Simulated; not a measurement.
## How the functional moves the response of ZrO₂ (Fm-3m) (LDA, PBEsol and r²SCAN)

```yaml
crystal:
  lattice:
    - [0.00000, 2.51312, 2.51312]
    - [2.51312, 0.00000, 2.51312]
    - [2.51312, 2.51312, 0.00000]
  atoms:
    - { symbol: Zr, position: [0.00000, 0.00000, 0.00000] }
    - { symbol: O, position: [0.25000, 0.25000, 0.25000] }
    - { symbol: O, position: [0.75000, 0.75000, 0.75000] }
```

This cell (10.58 Å³ an atom) was relaxed by PAW under LDA, and each functional gets its own cell relaxed so. Quantity: Kohn-Sham band edges (generalised Kohn-Sham for r²SCAN; the gap between refined extrema, the direct gap on the fine mesh).

Runs: (1) LDA, all-electron LAPW, scalar-relativistic; k mesh 8×8×8, fixed occupations, basis error target 1 meV/atom. (2) PBEsol, all-electron LAPW, scalar-relativistic; k mesh 8×8×8, fixed occupations, basis error target 1 meV/atom. (3) r²SCAN, all-electron LAPW, scalar-relativistic; k mesh 8×8×8, fixed occupations, basis error target 1 meV/atom.

Under LDA: gap = 3.35 eV, least direct gap = 3.79 eV, ε∞ without local fields (PAW) = 6.01.

Question: Which way does PBEsol move the volume, and by how much?

Answer: a = 5.064 Å, 10.82 Å³ an atom: 2.3 % larger.

Question: What does PBEsol give for these quantities?

Answer: 

| quantity | LDA | PBEsol | change |
| --- | --- | --- | --- |
| gap | 3.35 eV | 3.33 eV | under 1 % |
| least direct gap | 3.79 eV | 3.76 eV | under 1 % |
| ε∞ without local fields (PAW) | 6.01 | 6.01 | under 1 % |

Question: Which way does r²SCAN move the volume, and by how much?

Answer: a = 5.089 Å, 10.99 Å³ an atom: 3.8 % larger.

Question: What does r²SCAN give for these quantities?

Answer: 

```json
{"quantity": "gap", "LDA": "3.35 eV", "r²SCAN": "3.88 eV", "change": "+16 %"}
{"quantity": "least direct gap", "LDA": "3.79 eV", "r²SCAN": "4.29 eV", "change": "+13 %"}
{"quantity": "ε∞ without local fields (PAW)", "LDA": "6.01", "r²SCAN": "5.32", "change": "-12 %"}
```

Keep in mind: no spin-orbit coupling on heavy atoms; semilocal gaps are low, and light masses and ε∞ follow the gap; this form is stable only when hot or under pressure; cold crystals distort or take another structure.

Timing: 9 timed runs behind this (inputs of 3 atoms) took 7 to 45 s of wall time each (median 12 s), on 2 threads of various Arm Neoverse and Intel Xeon processors. Among them: LDA band structure (2 runs), 7.6 to 19 s each; PBEsol band structure (2 runs), 11 to 45 s each; r2SCAN band structure (2 runs), 20 to 37 s each. Launch command: `dft run input.yaml --threads 2 --pin off --max-ram 6144MiB --backend cpu --events-out ev --progress --plain --runs-dir out`. The times give a sense of scale, and aren't a controlled comparison. The hosts were shared with other jobs. The program was a development build.
